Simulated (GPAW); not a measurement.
# FeSi2 (Linzhiite) (P4/mmm) in GPAW: single point with RPBE

Aim: the single point of FeSi2 (Linzhiite) with RPBE.

All numbers are computed with GPAW 26.7.0; they aren't measurements. Logs are shortened: lines on timing, memory, paths and dates and some standing lists are left out, and cuts for length are marked. The log counts tension as positive stress, the text compression.

### 1 The structure

The structure is tetragonal, space group P4/mmm (No. 123). The conventional cell has a = 2.684 Å, b = 2.684 Å, c = 5.128 Å, α = 90.00°, β = 90.00°, γ = 90.00°. Fe (site symmetry 4/mmm) has 8 Si at 2.35 Å and 4 Fe at 2.68 Å as nearest neighbours. Si (site symmetry 4mm) is surrounded by 4 Fe at 2.35 Å and 5 Si at 2.36 to 2.68 Å.

### 2 Single point, RPBE, collinear spin, ferromagnetic start

run.py

```python
from ase.dft.bandgap import bandgap
from ase.io import write
from ase.spacegroup import crystal
from ase.units import GPa
from gpaw import GPAW, PW

# Fe 1a
# Si 2h
atoms = crystal(['Fe', 'Si'],
                basis=[[0.0, 0.0, 0.0],
                       [0.5, 0.5, 0.73]],
                spacegroup=123, setting=1,  # P4/mmm
                cellpar=[2.684, 2.684, 5.128, 90.0, 90.0, 90.0],
                primitive_cell=True)
atoms.set_initial_magnetic_moments([4.0, 0.0, 0.0])

calc = GPAW(mode=PW(400),
            xc='RPBE',
            kpts={'size': (8, 8, 4), 'gamma': True},
            occupations={'name': 'fermi-dirac', 'width': 0.05},
            nbands=19,
            maxiter=120,
            txt='gpaw.txt')
atoms.calc = calc
energy = atoms.get_potential_energy()
forces = atoms.get_forces()
stress = atoms.get_stress()
calc.write('gs.gpw')
write('result.traj', atoms)
print(f'Energy: {energy:.6f} eV')
print('Forces (eV/A):')
print(forces.round(4))
print('Stress (GPa):', (stress / GPa).round(3))
print('Moments:', calc.get_magnetic_moments().round(3))
print('Fermi level:', round(calc.get_fermi_level(), 4), 'eV')
print(f'Gap: {bandgap(calc)[0]:.4f} eV, direct: {bandgap(calc, direct=True)[0]:.4f} eV')
```

Potentials or basis: the program's PAW data sets (release 1.2.1) made for this functional, pw.

Run with:

```console
> OMP_NUM_THREADS=1 python run.py
```

gpaw.txt:

```text
__  _  _
 | _ |_)|_||  |
 |__||  | ||/\| - 26.7.0

Input parameters:
  mode=PW(ecut=400.0),
  kpts=MonkhorstPack(size=(8, 8, 4), gamma=True),
  maxiter=120,
  nbands=19,
  occupations=Occupations(name='fermi-dirac', width=0.05),
  xc=XC(name='RPBE')

Diagonalizing LCAO Hamiltonian
Converting LCAO to pw mode
   .------.
  /|      |
 * |      |
 | | Si   |
 | |      |
 | | Si   |
 | .------.
 |/      /
 Fe-----*

Atoms  # Å, Bohr magnetons
|   | symbol |        x |        y |        z |    initial magnetic moments |
|---|--------|----------|----------|----------|-----------------------------|
| 0 |     Fe | 0.000000 | 0.000000 | 0.000000 | ( 0.0000,  0.0000,  4.0000) |
| 1 |     Si | 1.342000 | 1.342000 | 3.743440 | ( 0.0000,  0.0000,  0.0000) |
| 2 |     Si | 1.342000 | 1.342000 | 1.384560 | ( 0.0000,  0.0000,  0.0000) |

Unit cell  # Å
| periodic |        x |        y |        z |  lengths |    angles |
|----------|----------|----------|----------|----------|-----------|
|      yes | 2.684000 | 0.000000 | 0.000000 | 2.684000 | 90.000000 |
|      yes | 0.000000 | 2.684000 | 0.000000 | 2.684000 | 90.000000 |
|      yes | 0.000000 | 0.000000 | 5.128000 | 5.128000 | 90.000000 |

Number of symmetries: 16
Symmetry operations  # r_c * U_cc + t_c -> r_c
|    | kind |            matrix            |
|----|------|------------------------------|
|  0 |  E   |  1, 0, 0,  0, 1, 0,  0, 0, 1 |
|  1 |  σ   |  1, 0, 0,  0, 1, 0,  0, 0,-1 |
|  2 |  σ   |  1, 0, 0,  0,-1, 0,  0, 0, 1 |
|  3 |  C2  |  1, 0, 0,  0,-1, 0,  0, 0,-1 |
|  4 |  σ   |  0, 1, 0,  1, 0, 0,  0, 0, 1 |
|  5 |  C2  |  0, 1, 0,  1, 0, 0,  0, 0,-1 |
|  6 |  C4  |  0, 1, 0, -1, 0, 0,  0, 0, 1 |
|  7 |  S4  |  0, 1, 0, -1, 0, 0,  0, 0,-1 |
|  8 |  C4  |  0,-1, 0,  1, 0, 0,  0, 0, 1 |
|  9 |  S4  |  0,-1, 0,  1, 0, 0,  0, 0,-1 |
| 10 |  σ   |  0,-1, 0, -1, 0, 0,  0, 0, 1 |
| 11 |  C2  |  0,-1, 0, -1, 0, 0,  0, 0,-1 |
| 12 |  σ   | -1, 0, 0,  0, 1, 0,  0, 0, 1 |
| 13 |  C2  | -1, 0, 0,  0, 1, 0,  0, 0,-1 |
| 14 |  C2  | -1, 0, 0,  0,-1, 0,  0, 0, 1 |
| 15 |  i   | -1, 0, 0,  0,-1, 0,  0, 0,-1 |

BZ-sampling:
  Number of BZ points: 256
  Number of IBZ points: 45

  Monkhorst-Pack size: [8, 8, 4]
  Monkhorst-Pack shift: [0.0625, 0.0625, 0.125]

K-points  # in reciprocal-cell coordinates
|     |                                coordinates |     weight |
|-----|--------------------------------------------|------------|
|   0 | (  0.00000000,   0.00000000,   0.00000000) | 0.00390625 |
|   1 | (  0.00000000,   0.00000000,   0.25000000) | 0.00781250 |
|   2 | (  0.00000000,   0.00000000,   0.50000000) | 0.00390625 |
|   3 | (  0.12500000,   0.00000000,   0.00000000) | 0.01562500 |
|   4 | (  0.12500000,   0.00000000,   0.25000000) | 0.03125000 |
|   5 | (  0.12500000,   0.00000000,   0.50000000) | 0.01562500 |
|   6 | (  0.12500000,   0.12500000,   0.00000000) | 0.01562500 |
|   7 | (  0.12500000,   0.12500000,   0.25000000) | 0.03125000 |
|   8 | (  0.12500000,   0.12500000,   0.50000000) | 0.01562500 |
|   9 | (  0.25000000,   0.00000000,   0.00000000) | 0.01562500 |
| ... |                                            |            |
|  44 | (  0.50000000,   0.50000000,   0.50000000) | 0.00390625 |

Plane wave coefficients: 687
Cutoff: 400.0 eV

Spin-components: 2 (collinear spins)
Bands:           19
Projectors:      16
Spin-degeneracy: 1
Datatype:        complex128

Parallelization:
  kpt:    1
  domain: 1
  band:   1

Density:
  Valence electrons: 16.0
  Components: 2
  Grid points: [14 14 24]
  Charge: 0.0  # |e|

Potential:
  Grid points: [14 14 24]

species:
  Fe:
    name:    Iron
    Z:       26.0
    valence: 8
    core:    18
    charge:  0.0  # [|e|]
    compensation charges:
      type: gauss
      rc: 0.33  # [Å]
      lmax: 2
    cutoffs:
      filter: 2.06  # [Å]
      core: 2.67  # [Å]
    projectors
    | kind |    occ | energy [eV] | rcut [Å] |
    |------|--------|-------------|----------|
    |   4s |  2.000 |      -5.218 |    1.164 |
    |   4p |  0.000 |      -1.321 |    1.058 |
    |   3d |  6.000 |      -7.447 |    1.058 |
    |    s |        |      21.993 |    1.164 |
    |    p |        |      25.890 |    1.058 |
    |    d |        |      19.764 |    1.058 |

    Using partial waves for Fe as LCAO basis

  Si:
    name:    Silicon
    Z:       14.0
    valence: 4
    core:    10
    charge:  0.0  # [|e|]
    compensation charges:
      type: gauss
      rc: 0.33  # [Å]
      lmax: 2
    cutoffs:
      filter: 1.86  # [Å]
      core: 2.06  # [Å]
    projectors
    | kind |    occ | energy [eV] | rcut [Å] |
    |------|--------|-------------|----------|
    |   3s |  2.000 |     -10.793 |    1.058 |
    |   3p |  2.000 |      -4.075 |    1.058 |
    |    s |        |      16.418 |    1.058 |
    |    p |        |      23.136 |    1.058 |
    |    d |        |       0.000 |    1.058 |

    Using partial waves for Si as LCAO basis

Reference energy: -50404.192275  # eV

eigensolver:
  PPCG
  Converge bands: occupied
  niter=2

density mixing:
  MSR1-Mixer
  Pratt-step length: 0.05
  Maximum mixing coefficient: 0.75
  Old densities: 10
  SVD Regularization: 0.005
  Good broyden scale: 1.0
  Trust region scale: 1.0
  Backstep threshold: 4.0
  History deletion threshold: 6.0
  Fourier metric: weight=20.0, sigma=0.015

occupation numbers:
  Fermi-Dirac:
    width: 0.0500  # eV

poisson solver:
  ecut: 3200.0  # eV

xc functional:
  name: RPBE with 2 nearest neighbor stencil

convergence criteria:
- Maximum [total energy] change in last 3 cyles: 0.0005 eV / valence electron
- Maximum integral of absolute [dens]ity change: 0.0001 electrons / valence electron
- Maximum integral of absolute [eigenst]ate change: 4e-08 eV^2 / valence electron
maximum number of iterations: 120

SCF iterations
|iter     | |      energy | eigst |  dens |  magmom |
|---------|-|-------------|-------|-------|---------|
|iter:   1| |  -18.398223 | +0.50 |       |  +4.0098|
|iter:   2| |  -18.163971 | -1.67 | -0.54 |  +3.8768|
|iter:   3| |  -18.683150 | -2.13 | -0.61 |  +2.9959|
|iter:   4| |  -19.048340 | -2.11 | -0.74 |  +1.7352|
|iter:   5| |  -19.353353 | -2.23 | -1.10 |  +0.5734|
|iter:   6| |  -19.415997 | -3.17 | -1.26 |  +0.2091|
|iter:   7| |  -19.453901 | -3.07 | -1.41 |  +0.1480|
|iter:   8| |  -19.460022 | -3.80 | -1.85 |  +0.1503|
|iter:   9| |  -19.461714c| -4.15 | -2.24 |  +0.1371|
|iter:  10| |  -19.461873c| -5.19 | -2.88 |  +0.1217|
|iter:  11| |  -19.461844c| -4.89 | -3.09 |  +0.0974|
|iter:  12| |  -19.461802c| -6.01 | -3.41 |  +0.0878|
|iter:  13| |  -19.461726c| -6.04 | -3.74 |  +0.0800|
|iter:  14| |  -19.461706c| -7.02 | -3.86 |  +0.0763|
|iter:  15| |  -19.461700c| -8.03c| -4.73c|  +0.0757|

Converged in 15 steps
Energy contributions relative to reference atoms: (reference = -50404.192275)

Energy contributions:
  Kinetic:          21.387063
  Coulomb:         -15.356082
  Zero:              0.320628
  External:          0.000000
  Xc:              -25.808383
  Entropy:          -0.009851
  Spinorbit:         0.000000
  ----------------------------
  Free energy:     -19.466626
  Extrapolated:    -19.461700

dipole moment: (-6.529043, -6.529043, -12.474266)  # |e|*Ang

Total magnetic moment: (0.000000, 0.000000, 0.075730)

Local magnetic moments
|        x |        y |         z |
|----------|----------|-----------|
| 0.000000 | 0.000000 |  0.081296 |  # Fe   0
| 0.000000 | 0.000000 | -0.001877 |  # Si   1
| 0.000000 | 0.000000 | -0.001877 |  # Si   2

Fermi level: 10.854
Eigenvalues  # (at kpt = [0.000, 0.000, 0.000])
| band index |      eig [eV] | occ [0-1] |      eig [eV] | occ [0-1] |
|------------|---------------|-----------|---------------|-----------|
|          0 |        -3.141 |     1.000 |        -3.142 |     1.000 |
|          1 |         1.613 |     1.000 |         1.607 |     1.000 |
|          2 |         2.861 |     1.000 |         2.870 |     1.000 |
|          3 |         7.234 |     1.000 |         7.368 |     1.000 |
|          4 |         9.195 |     1.000 |         9.265 |     1.000 |
|          5 |         9.348 |     1.000 |         9.396 |     1.000 |
[... 8 lines left out ...]
|         14 |        20.527 |     0.000 |        20.532 |     0.000 |
|         15 |        20.527 |     0.000 |        20.532 |     0.000 |
|        ... |               |           |               |           |
|         18 |        24.990 |     0.000 |        24.995 |     0.000 |

No gap
No difference between direct/indirect transitions

Forces  # eV/Ang
|       x |       y |        z |
|---------|---------|----------|
| 0.00000 | 0.00000 |  0.00000 |  # Fe   0
| 0.00000 | 0.00000 | -0.74882 |  # Si   1
| 0.00000 | 0.00000 |  0.74882 |  # Si   2

Stress tensor  # eV/Ang^3
|         x |         y |         z |
|-----------|-----------|-----------|
| -0.048333 |  0.000000 |  0.000000 |
|  0.000000 | -0.048333 |  0.000000 |
|  0.000000 |  0.000000 | -0.038377 |

# Writing to gs.gpw (mode='')
```

It took 34 s on 1 thread of Arm Neoverse V1, shared host; peak memory 0.16 GiB.

These settings aren't checked as converged: the numbers below hold their error.

What came out:

```
Free energy            : -19.4666 eV
Pressure               : 7.2 GPa
Largest force          : 0.749 eV/Å
Band gap on the k mesh : none (metal or under the smearing width)
Net moment             : 0.08 μB per cell
Site moments           : Fe +0.08; Si -0.00 μB
```

Caveat: the cutoff is short for stress and forces, so pressures can be off by a GPa or more; the moment fell far below its start of 4 μB, so a state of higher moment may lie lower in energy.
